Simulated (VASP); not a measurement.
# CaF2 (Fluorite) (Fm-3m) in VASP: single point with PBE

Aim: the single point of CaF2 (Fluorite) with PBE.

Everything below comes from runs of VASP 6.6.1. Logs are shortened: lines on timing, memory, paths and dates and some standing lists are left out, and cuts for length are marked.

### Step 1. The cell of the first run

It takes space group Fm-3m (No. 225, cubic). Conventional cell: a = 5.510 Å, b = 5.510 Å, c = 5.510 Å, α = 90.00°, β = 90.00°, γ = 90.00°. Around Ca (site symmetry m-3m) lie 8 F at 2.39 Å. F (site symmetry -43m) is surrounded by 4 Ca at 2.39 Å.

### Step 2. Single point, PBE (relaxed cell)

INCAR

```
SYSTEM = CaF2
PREC = Accurate
ENCUT = 520
EDIFF = 1E-7
ISMEAR = 0
SIGMA = 0.01
LREAL = .False.
LASPH = .True.
NELM = 100
ALGO = Normal
ISIF = 2
LWAVE = .False.
LCHARG = .False.
GGA = PE
NBANDS = 19
LUSENCCL = .False.
```

KPOINTS

```
Automatic mesh
0
Gamma
  6 6 6
  0 0 0
```

POSCAR

```
CaF2
1.0
    0.0000000000      2.7551991925      2.7551991925
    2.7551991925      0.0000000000      2.7551991925
    2.7551991925      2.7551991925      0.0000000000
Ca F
1 2
Direct
    0.0000000000      0.0000000000      0.0000000000
    0.2500000000      0.2500000000      0.2500000000
    0.7500000000      0.7500000000      0.7500000000
```

Potentials or basis: VASP PAW PBE potentials, release 64 (Ca_sv, F).

Command:

```console
$ cat potpaw_PBE.64/Ca_sv/POTCAR potpaw_PBE.64/F/POTCAR > POTCAR
$ mpirun -np 1 vasp_std > vasp.out
```

OUTCAR:

```text
SYSTEM = CaF2
   PREC = Accurate
   ENCUT = 520
   EDIFF = 1E-7
   ISMEAR = 0
   LREAL = .False.
   LASPH = .True.
   NELM = 100
   ISIF = 2
   GGA = PE

 ion  position               nearest neighbor table
   1  0.000  0.000  0.000-   3 2.39   3 2.39   3 2.39   2 2.39   3 2.39   2 2.39   2 2.39   2 2.39

   2  0.250  0.250  0.250-   1 2.39   1 2.39   1 2.39   1 2.39
   3  0.750  0.750  0.750-   1 2.39   1 2.39   1 2.39   1 2.39

  LATTYP: Found a face centered cubic cell.
 ALAT       =     5.5103983850

  Lattice vectors:

 A1 = (   0.0000000000,   2.7551991925,   2.7551991925)
 A2 = (   2.7551991925,   0.0000000000,   2.7551991925)
 A3 = (   2.7551991925,   2.7551991925,   0.0000000000)

Analysis of symmetry for initial positions (statically):
=====================================================================
 Subroutine PRICEL returns:
 Original cell was already a primitive cell.

 Routine SETGRP: Setting up the symmetry group for a
 face centered cubic supercell.

 Subroutine GETGRP returns: Found 48 space group operations
 (whereof 48 operations were pure point group operations)
 out of a pool of 48 trial point group operations.

The static configuration has the point symmetry O_h .

Analysis of symmetry for dynamics (positions and initial velocities):
=====================================================================
 Subroutine PRICEL returns:
 Original cell was already a primitive cell.

 Routine SETGRP: Setting up the symmetry group for a
 face centered cubic supercell.

 Subroutine GETGRP returns: Found 48 space group operations
 (whereof 48 operations were pure point group operations)
 out of a pool of 48 trial point group operations.

The dynamic configuration has the point symmetry O_h .

 Subroutine INISYM returns: Found 48 space group operations
 (whereof 48 operations are pure point group operations),
 and found     1 'primitive' translations

----------------------------------------------------------------------------------------

                                     Primitive cell

  volume of cell :      41.8301

  direct lattice vectors                    reciprocal lattice vectors
     0.000000000  2.755199193  2.755199193    -0.181475082  0.181475082  0.181475082
     2.755199193  0.000000000  2.755199193     0.181475082 -0.181475082  0.181475082
     2.755199193  2.755199193  0.000000000     0.181475082  0.181475082 -0.181475082

  length of vectors
[... 74 lines left out ...]
   NELM   =    100;   NELMIN=  2; NELMDL= -5     # of ELM steps
   EDIFF  = 0.1E-06   stopping-criterion for ELM
   LREAL  =      F    real-space projection
   EDIFFG = 0.1E-05   stopping-criterion for IOM
   NSW    =      0    number of steps for IOM
   IBRION =     -1    ionic relax: 0-MD 1-quasi-New 2-CG
   NFREE  =      0    steps in history (QN), initial steepest desc. (CG)
   ISIF   =      2    stress and relaxation
   ISYM   =      2    0-nonsym 1-usesym 2-fastsym
   POTIM  = 0.5000    time-step for ionic-motion
   TEBEG  =    0.0;   TEEND  =   0.0 temperature during run
   PSTRESS=    0.0 pullay stress
   NELECT =      24.0000    total number of electrons
   NUPDOWN=      -1.0000    fix difference up-down
   EMIN   =  10.00;   EMAX   =-10.00  energy-range for DOS
   EFERMI =   0.00;   METHOD = LEGACY
   ISMEAR =     0;   SIGMA  =   0.01  broadening in eV -4-tet -1-fermi 0-gaus
   EFERMI_NEDOS =   21; number of points for ismear=-14 and -15
   IALGO  =     38    algorithm
   IMIX   =      4    mixing-type and parameters
     AMIX     =   0.40;   BMIX     =  1.00
     AMIX_MAG =   1.60;   BMIX_MAG =  1.00
  volume/ion in A,a.u.               =      13.94        94.09
  Fermi-wavevector in a.u.,A,eV,Ry     =   1.360345  2.570678 25.178087  1.850537
  Thomas-Fermi vector in A             =   2.487015
   LORBIT       =      0    0 simple, 1 ext, 2 COOP (PROOUT), +10 PAW based schemes
   GGA     = PE    functional components
   LHFCALC =     F    Hartree Fock is set to
   AEXX    =    0.0000 exact exchange contribution
   IVDW    =     0    specifies the selected vdW correction
   LEPSILON=     F    determine dielectric tensor
   LRPA    =     F    only Hartree local field effects (RPA)
 non-spin polarized calculation
 Gauss-broadening in eV      SIGMA  =   0.01
  energy-cutoff  :      520.00
  volume of cell :       41.83
 maximum number of plane-waves:      1158
 NGX is ok and might be reduce to    30
   NGX = 15   NGY = 15   NGZ = 15

 number of electron      23.9999996 magnetization

 Free energy of the ion-electron system (eV)
  ---------------------------------------------------
  ext. energy  EPLUGINS =         0.00000000
  ---------------------------------------------------
  free energy    TOTEN  =       -17.34047821 eV

  energy without entropy =      -17.34047821  energy(sigma->0) =      -17.34047821

 E-fermi :  -1.0304     XC(G=0):  -9.5008

 val. band max:       -1.1068381374   @ k =   0.5000   0.5000   0.0000
 cond. band min:       6.0150918424   @ k =   0.0000   0.0000   0.0000
 fundamental gap:      7.1219299799
 Fermi energy:        -1.0303634991

 k-point     1 :       0.0000    0.0000    0.0000
  band No.  band energies     occupation
      1     -37.2620      2.00000
      2     -20.9780      2.00000
      3     -20.2452      2.00000
      4     -18.2008      2.00000
      5     -18.2008      2.00000
      6     -18.2008      2.00000
[... 329 lines left out ...]
      6     -17.7161      2.00000
[... 11 lines left out ...]
     18      13.1899      0.00000
     19      13.2110      0.00000

------------------------ aborting loop because EDIFF is reached ----------------------------------------

  FORCE on cell =-STRESS in cart. coord.  units (eV):
  Direction    XX          YY          ZZ          XY          YZ          ZX
  --------------------------------------------------------------------------------------
  -------------------------------------------------------------------------------------
  Total        0.0621179      0.0621179      0.0621179     -0.0000000     -0.0000000      0.0000000
  in kB        2.3792407      2.3792407      2.3792407     -0.0000000     -0.0000000      0.0000000
  external PRESSURE =       2.3792407 kB  Pullay stress =       0.0000000 kB

 VOLUME and BASIS-vectors are now :
 -----------------------------------------------------------------------------
  energy-cutoff  :      520.00
  volume of cell :       41.83
      direct lattice vectors                 reciprocal lattice vectors
     0.000000000  2.755199193  2.755199193    -0.181475082  0.181475082  0.181475082
     2.755199193  0.000000000  2.755199193     0.181475082 -0.181475082  0.181475082
     2.755199193  2.755199193  0.000000000     0.181475082  0.181475082 -0.181475082

 POSITION                                       TOTAL-FORCE (eV/Angst)
 -----------------------------------------------------------------------------------
      0.00000      0.00000      0.00000         0.000000     -0.000000      0.000000
      1.37760      1.37760      1.37760         0.000000      0.000000      0.000000
      4.13280      4.13280      4.13280        -0.000000     -0.000000     -0.000000
 -----------------------------------------------------------------------------------
    total drift:                                0.000000     -0.000000      0.000000

  FREE ENERGIE OF THE ION-ELECTRON SYSTEM (eV)
  ---------------------------------------------------
  free  energy   TOTEN  =       -17.3404782063 eV

  energy  without entropy=      -17.3404782063  energy(sigma->0) =      -17.34047821
```

OSZICAR:

```text
N       E                     dE             d eps       ncg     rms          rms(c)
DAV:   1     0.223646834219E+03    0.22365E+03   -0.13678E+04   608   0.129E+03
DAV:   2    -0.703804046235E+01   -0.23068E+03   -0.22447E+03   760   0.353E+02
DAV:   3    -0.182953141314E+02   -0.11257E+02   -0.11210E+02   674   0.829E+01
DAV:   4    -0.186484641031E+02   -0.35315E+00   -0.35227E+00   952   0.117E+01
DAV:   5    -0.186505325901E+02   -0.20685E-02   -0.20681E-02   674   0.102E+00    0.803E+00
DAV:   6    -0.173181471673E+02    0.13324E+01   -0.56166E+00   653   0.160E+01    0.303E+00
DAV:   7    -0.173173769283E+02    0.77024E-03   -0.11354E-01   734   0.334E+00    0.173E+00
DAV:   8    -0.173371903828E+02   -0.19813E-01   -0.40443E-02   657   0.217E+00    0.222E-01
DAV:   9    -0.173395551814E+02   -0.23648E-02   -0.71899E-03   726   0.620E-01    0.129E-01
DAV:  10    -0.173404654189E+02   -0.91024E-03   -0.18292E-03   638   0.336E-01    0.234E-02
DAV:  11    -0.173404766645E+02   -0.11246E-04   -0.12026E-04   712   0.903E-02    0.135E-02
DAV:  12    -0.173404781893E+02   -0.15248E-05   -0.16762E-05   745   0.414E-02    0.286E-03
DAV:  13    -0.173404782610E+02   -0.71736E-07   -0.40734E-06   689   0.172E-02    0.512E-03
DAV:  14    -0.173404781869E+02    0.74065E-07   -0.19059E-06   653   0.967E-03    0.391E-04
DAV:  15    -0.173404782063E+02   -0.19320E-07   -0.13873E-08   492   0.136E-03
   1 F= -.17340478E+02 E0= -.17340478E+02  d E =-.312567E-29
```

It took 30 s on 1 × NVIDIA H100 80GB with 1 thread of Intel Xeon Platinum 8481C at 2.70GHz (Sapphire Rapids), shared host; peak memory 1.2 GiB.

Results:

```
Free energy            : -17.3405 eV
Pressure               : 0.2 GPa
Band gap on the k mesh : 7.12 eV, indirect (least direct gap 7.37 eV)
```

Levels at points of the mesh, in eV from the valence-band top:
| k point | band 10 | band 11 | band 12 | band 13 | band 14 | band 15 |
| --- | --- | --- | --- | --- | --- | --- |
| (0.00, 0.00, 0.00) | -0.25 | -0.25 | -0.25 | 7.12 | 9.06 | 9.06 |
| (0.50, 0.00, 0.00) | -1.20 | -0.82 | -0.82 | 9.26 | 9.26 | 9.57 |
| (0.50, 0.50, 0.00) | -0.35 | -0.35 | 0.00 | 8.04 | 9.36 | 9.94 |
